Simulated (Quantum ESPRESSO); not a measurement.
# MnSe (Fm-3m) in Quantum ESPRESSO: single point with PBEsol

Aim: the single point of MnSe with PBEsol.

All numbers are computed with Quantum ESPRESSO 7.5; they aren't measurements. Logs are shortened: lines on timing, memory, paths and dates and some standing lists are left out, and cuts for length are marked.

## 1. Starting point

The structure is cubic, space group Fm-3m (No. 225). The conventional cell has a = 5.469 Å, b = 5.469 Å, c = 5.469 Å, α = 90.00°, β = 90.00°, γ = 90.00°. Around Se (site symmetry m-3m) lie 6 Mn at 2.73 Å. Mn (site symmetry m-3m) has 6 Se at 2.73 Å as nearest neighbours.

The cell is a database's computed one.

## 2. Single point, PBEsol, collinear spin, ferromagnetic start

Contents of run.py:

```python
import numpy as np
from ase.calculators.espresso import Espresso, EspressoProfile
from ase.io import read

atoms = read('MnSe.cif')
atoms.set_initial_magnetic_moments([0.0, 4.0])

input_data = {
    'control': {'calculation': 'scf', 'prefix': 'pwscf', 'outdir': './tmp', 'tprnfor': True, 'tstress': True, 'disk_io': 'nowf'},
    'system': {'ecutwfc': 45.0, 'ecutrho': 360.0, 'nbnd': 20, 'occupations': 'smearing', 'smearing': 'fd', 'degauss': 0.00367493, 'nspin': 2},
    'electrons': {'conv_thr': 4e-10, 'electron_maxstep': 120, 'mixing_beta': 0.3},
}
pseudopotentials = {'Se': 'se_pbesol_v1.uspp.F.UPF', 'Mn': 'mn_pbesol_v1.5.uspp.F.UPF'}
profile = EspressoProfile(command='mpirun -n 2 pw.x -nk 2', pseudo_dir='pseudo')
dft = Espresso(profile=profile, input_data=input_data, pseudopotentials=pseudopotentials, kpts=(8, 8, 8), koffset=(0, 0, 0))
atoms.calc = dft

print(f'energy {atoms.get_potential_energy():.8f} eV')
print('forces (eV/A)')
print(np.round(atoms.get_forces(), 6))
print('stress (eV/A^3, Voigt)')
print(np.round(atoms.get_stress(), 8))
print(f'Fermi level {dft.get_fermi_level():.4f} eV')
```

Contents of MnSe.cif:

```cif
data_MnSe
_cell_length_a 3.86687233
_cell_length_b 3.86687233
_cell_length_c 3.86687233
_cell_angle_alpha 60.00000000
_cell_angle_beta 60.00000000
_cell_angle_gamma 60.00000000
_space_group_name_H-M_alt 'P1'
_space_group_name_Hall 'P 1'
_space_group_IT_number 1
loop_
_space_group_symop_operation_xyz
'x,y,z'
loop_
_atom_site_label
_atom_site_type_symbol
_atom_site_symmetry_multiplicity
_atom_site_Wyckoff_symbol
_atom_site_fract_x
_atom_site_fract_y
_atom_site_fract_z
_atom_site_occupancy
Se1 Se 1 a 0.5000000000 0.5000000000 0.5000000000 1
Mn1 Mn 1 a 0.0000000000 0.0000000000 0.0000000000 1
```

Potentials or basis: GBRV 1.5 PBEsol.

Launch:

```console
$ OMP_NUM_THREADS=1 python run.py
```

What it wrote:

```text
energy -3461.50088807 eV
forces (eV/A)
[[ 0.  0. -0.]
 [ 0.  0.  0.]]
stress (eV/A^3, Voigt)
[ 0.03872422  0.03872422  0.03872422 -0.          0.          0.        ]
Fermi level 9.3971 eV
```

espresso.pwi:

```text
&CONTROL
   calculation      = 'scf'
   tstress          = .true.
   tprnfor          = .true.
   outdir           = './tmp'
   prefix           = 'pwscf'
   disk_io          = 'nowf'
   pseudo_dir       = 'pseudo'
/
&SYSTEM
   nbnd             = 20
   ecutwfc          = 45.0
   ecutrho          = 360.0
   occupations      = 'smearing'
   degauss          = 0.00367493
   smearing         = 'fd'
   nspin            = 2
   starting_magnetization(1) = 0.0
   starting_magnetization(2) = 4.0
   ntyp             = 2
   nat              = 2
   ibrav            = 0
/
&ELECTRONS
   electron_maxstep = 120
   conv_thr         = 4e-10
   mixing_beta      = 0.3
/
&IONS
/
&CELL
/
&FCP
/
&RISM
/
ATOMIC_SPECIES
Se  78.971 se_pbesol_v1.uspp.F.UPF
Mn  54.938044 mn_pbesol_v1.5.uspp.F.UPF

K_POINTS automatic
8 8 8  0 0 0

CELL_PARAMETERS angstrom
3.86687233000000 0.00000000000000 0.00000000000000
1.93343616500000 3.34880967097112 0.00000000000000
1.93343616500000 1.11626989032371 3.15728803632903

ATOMIC_POSITIONS angstrom
Se  3.8668723300 2.2325397806 1.5786440182  
Mn  0.0000000000 0.0000000000 0.0000000000
```

espresso.pwo:

```text
This program is part of the open-source Quantum ESPRESSO suite
     for quantum simulation of materials; please cite
         "P. Giannozzi et al., J. Phys.:Condens. Matter 21 395502 (2009);
         "P. Giannozzi et al., J. Phys.:Condens. Matter 29 465901 (2017);
         "P. Giannozzi et al., J. Chem. Phys. 152 154105 (2020);
     in publications or presentations arising from this work. More details at

Warning: card &CELL ignored
Warning: card &FCP ignored
Warning: card &RISM ignored

     Message from routine setup:
[... 7 lines left out ...]
     --------------------
     sticks:   dense  smooth     PW     G-vecs:    dense   smooth      PW
     Sum        1333     661    199                31879    11191    1917

     Using Slab Decomposition

     bravais-lattice index     =            0
     lattice parameter (alat)  =       7.3073  a.u.
     unit-cell volume          =     275.9060 (a.u.)^3
     number of atoms/cell      =            2
     number of atomic types    =            2
     number of electrons       =        21.00
     number of Kohn-Sham states=           20
     kinetic-energy cutoff     =      45.0000  Ry
     charge density cutoff     =     360.0000  Ry
     scf convergence threshold =      4.0E-10
     mixing beta               =       0.3000
     number of iterations used =            8  plain     mixing
     Exchange-correlation= SLA  PW   PSX  PSC
                           (   1   4  10   8   0   0   0)

     celldm(1)=   7.307330  celldm(2)=   0.000000  celldm(3)=   0.000000
     celldm(4)=   0.000000  celldm(5)=   0.000000  celldm(6)=   0.000000

     crystal axes: (cart. coord. in units of alat)
               a(1) = (   1.000000   0.000000   0.000000 )
               a(2) = (   0.500000   0.866025   0.000000 )
               a(3) = (   0.500000   0.288675   0.816497 )

     reciprocal axes: (cart. coord. in units 2 pi/alat)
               b(1) = (  1.000000 -0.577350 -0.408248 )
               b(2) = (  0.000000  1.154701 -0.408248 )
               b(3) = (  0.000000  0.000000  1.224745 )

[... 40 lines left out ...]

     site n.     atom                  positions (alat units)
         1        Se     tau(   1) = (   1.0000000   0.5773503   0.4082483  )
         2        Mn     tau(   2) = (   0.0000000   0.0000000   0.0000000  )

     number of k points=    65  Fermi-Dirac smearing, width (Ry)=  0.0037
                       cart. coord. in units 2pi/alat
        k(    1) = (   0.0000000   0.0000000   0.0000000), wk =   0.0019531
        k(    2) = (   0.0000000   0.0000000   0.1530931), wk =   0.0039062
        k(    3) = (   0.0000000   0.0000000   0.3061862), wk =   0.0039062
        k(    4) = (   0.0000000   0.0000000   0.4592793), wk =   0.0039062
        k(    5) = (   0.0000000   0.0000000  -0.6123724), wk =   0.0019531
        k(    6) = (   0.0000000   0.1443376  -0.0510310), wk =   0.0117188
[... 57 lines left out ...]
        k(   64) = (   0.2500000  -0.5773503  -0.5613414), wk =   0.0234375
        k(   65) = (   0.2500000  -0.5773503  -0.4082483), wk =   0.0117188

     Dense  grid:    31879 G-vectors     FFT dimensions: (  45,  45,  45)

     Smooth grid:    11191 G-vectors     FFT dimensions: (  32,  32,  32)

     Check: negative core charge=   -0.000008
     Generating pointlists ...
     new r_m :   0.2917 (alat units)  2.1314 (a.u.) for type    1
     new r_m :   0.2917 (alat units)  2.1314 (a.u.) for type    2

     Initial potential from superposition of free atoms

     starting charge      20.4999, renormalised to      21.0000
     Starting wfcs are   17 randomized atomic wfcs +    3 random wfcs

     Self-consistent Calculation

     iteration #  1     ecut=    45.00 Ry     beta= 0.30
     Davidson diagonalization with overlap
     ethr =  1.00E-02,  avg # of iterations =  6.0

     total energy              =    -254.22240018 Ry
     estimated scf accuracy    <       0.70179457 Ry
[... 120 lines left out ...]
     iteration # 12     ecut=    45.00 Ry     beta= 0.30
     Davidson diagonalization with overlap
     ethr =  3.61E-11,  avg # of iterations =  1.9

     negative rho (up, down):  0.000E+00 2.344E-04

     Magnetic moment per site  (integrated on atomic sphere of radius R)
     atom   1 (R=0.292)  charge=  4.3619  magn=  0.0999
     atom   2 (R=0.292)  charge= 13.3688  magn=  4.2726

     End of self-consistent calculation

     Number of k-points >= 100: set verbosity='high' to print the bands.

     the Fermi energy is     9.3971 ev

!    total energy              =    -254.41564495 Ry
     estimated scf accuracy    <          3.8E-10 Ry
     smearing contrib. (-TS)   =      -0.00043328 Ry
     internal energy E=F+TS    =    -254.41521168 Ry

     The total energy is F=E-TS. E is the sum of the following terms:
     one-electron contribution =    -141.50423294 Ry
     hartree contribution      =      77.71082119 Ry
     xc contribution           =     -55.84493598 Ry
     ewald contribution        =    -134.77686396 Ry

     total magnetization       =     4.70 Bohr mag/cell
     absolute magnetization    =     4.70 Bohr mag/cell

     convergence has been achieved in  12 iterations

     negative rho (up, down):  0.000E+00 2.344E-04

     Forces acting on atoms (cartesian axes, Ry/au):

     atom    1 type  1   force =     0.00000000    0.00000000   -0.00000000
     atom    2 type  2   force =     0.00000000    0.00000000    0.00000000

     Total force =     0.000000     Total SCF correction =     0.000000

     Computing stress (Cartesian axis) and pressure

     negative rho (up, down):  0.000E+00 2.344E-04
          total   stress  (Ry/bohr**3)                   (kbar)     P=      -62.04
  -0.00042176  -0.00000000  -0.00000000          -62.04       -0.00       -0.00
  -0.00000000  -0.00042176   0.00000000           -0.00      -62.04        0.00
  -0.00000000   0.00000000  -0.00042176           -0.00        0.00      -62.04

=------------------------------------------------------------------------------=
   JOB DONE.
=------------------------------------------------------------------------------=
```

It took 29 s on 2 MPI ranks of Intel Xeon Platinum 8488C (Sapphire Rapids), shared host; peak memory 0.3 GiB.

Results:

```yaml
Free_energy: -3461.5012 eV
Pressure: -6.2 GPa
Band_gap_on_the_k_mesh: none (metal or under the smearing width)
Net_moment: 4.70 μB per cell
Absolute_moment: 4.70 μB per cell
Site_moments: Se +0.10; Mn +4.27 μB
Valence_electrons_inside_the_program's_atomic_spheres: Se 4.36; Mn 13.37
```

Caveat: a cell with one magnetic atom can't hold antiferromagnetic order, which such compounds often take; semilocal functionals often make such compounds metallic where correlation or magnetic order opens a gap, which also shifts bond lengths. With open d or f shells a metallic result of PBEsol can be an artefact of self-interaction; +U or a hybrid may open a gap.

## 3. For comparison

An earlier run on the cell as given: functional PBEsol; potentials or basis GBRV 1.5 PBEsol; cutoff 612 eV; density cutoff 4898 eV; k mesh 8 × 8 × 8; occupations fermi-dirac, width 0.05 eV; collinear spin, ferromagnetic start; starting moments [0.0, 4.0] μB.

- Pressure: -6.2 GPa
- Band gap on the k mesh: none (metal or under the smearing width)
- Net moment: 4.70 μB per cell
- Absolute moment: 4.70 μB per cell
- Site moments: Se +0.10; Mn +4.27 μB
- Valence electrons inside the program's atomic spheres: Se 4.36; Mn 13.37
